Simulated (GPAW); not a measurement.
Crystal: MoS2.

```
Mo S
1.0
     3.16900    0.00000    0.00000
    -1.58450    2.74443    0.00000
     0.00000    0.00000   12.32400
Mo S
2 4
Direct
  0.66667 0.33333 0.75000
  0.33333 0.66667 0.25000
  0.66667 0.33333 0.37700
  0.33333 0.66667 0.87700
  0.66667 0.33333 0.12300
  0.33333 0.66667 0.62300
```

| Quantity | Value |
| --- | --- |
| Program | GPAW 26.7.0 |
| Task | relaxation of cell and atoms |
| Functional | PBEsol |
| Dispersion | D3(BJ) |
| Potentials or basis | PAW data sets generated in the run's folder for this functional |
| Cutoff | 600 eV |
| Basis | pw |
| k mesh | 6 × 6 × 2 |
| Occupations | fermi-dirac, width 0.05 eV |
| Spin | no spin polarisation |

At the start: pressure -6.5 GPa; volume 17.86 Å³/atom.

Where does the relaxation end?

Over 49 steps the energy falls by 25.2 meV/atom and the volume is 16.28 Å³/atom (-8.9 %); space group P6_3/mmc (No. 194, to 0.05 Å).

Step by step:
```tsv
step	energy change (eV)	largest force (eV/Å)	pressure (GPa)	volume (Å³)
1	0.0000	0.2924	-6.47	107.18
3	-0.0411	0.0133	-4.28	106.07
5	-0.0720	0.4025	-0.91	104.03
7	-0.1010	0.3420	0.32	102.08
9	-0.1155	0.1111	-0.80	100.50
11	-0.1172	0.0778	-0.62	100.47
13	-0.1201	0.0107	-0.29	100.39
15	-0.1231	0.0642	0.05	100.31
17	-0.1263	0.1128	0.20	100.24
19	-0.1312	0.1049	-0.03	100.20
21	-0.1372	0.0304	-0.67	100.14
23	-0.1429	0.0163	-1.03	99.82
25	-0.1488	0.0562	-0.40	98.98
27	-0.1513	0.0173	0.00	97.82
29	-0.1496	0.0691	-0.07	97.23
31	-0.1500	0.0194	0.20	97.22
33	-0.1501	0.0067	0.33	97.23
35	-0.1501	0.0020	0.29	97.25
37	-0.1502	0.0051	0.24	97.28
39	-0.1503	0.0128	0.18	97.31
41	-0.1504	0.0192	0.11	97.36
43	-0.1506	0.0204	0.06	97.41
45	-0.1508	0.0127	0.06	97.48
47	-0.1510	0.0012	0.09	97.57
49	-0.1513	0.0026	0.03	97.69
```

Final structure:
```xyz
6
Lattice="3.1081 0.0000 0.0000 -1.5541 2.6917 0.0000 0.0000 0.0000 11.6771" Properties=species:S:1:pos:R:3 pbc="T T T"
Mo    1.5541    0.8972    8.7578
Mo    0.0000    1.7945    2.9192
S     1.5541    0.8972    4.4820
S     0.0000    1.7945   10.3206
S     1.5541    0.8972    1.3565
S     0.0000    1.7945    7.1951
```

Caveat: the k mesh is coarse; the real-space grid changes only in steps as the cell moves.

Run time: the PBEsol+D3(BJ) cell relaxation behind this (6 atoms in its input) took 26 min on one thread of Arm Neoverse V2. The host was shared with other jobs, which can slow a run.
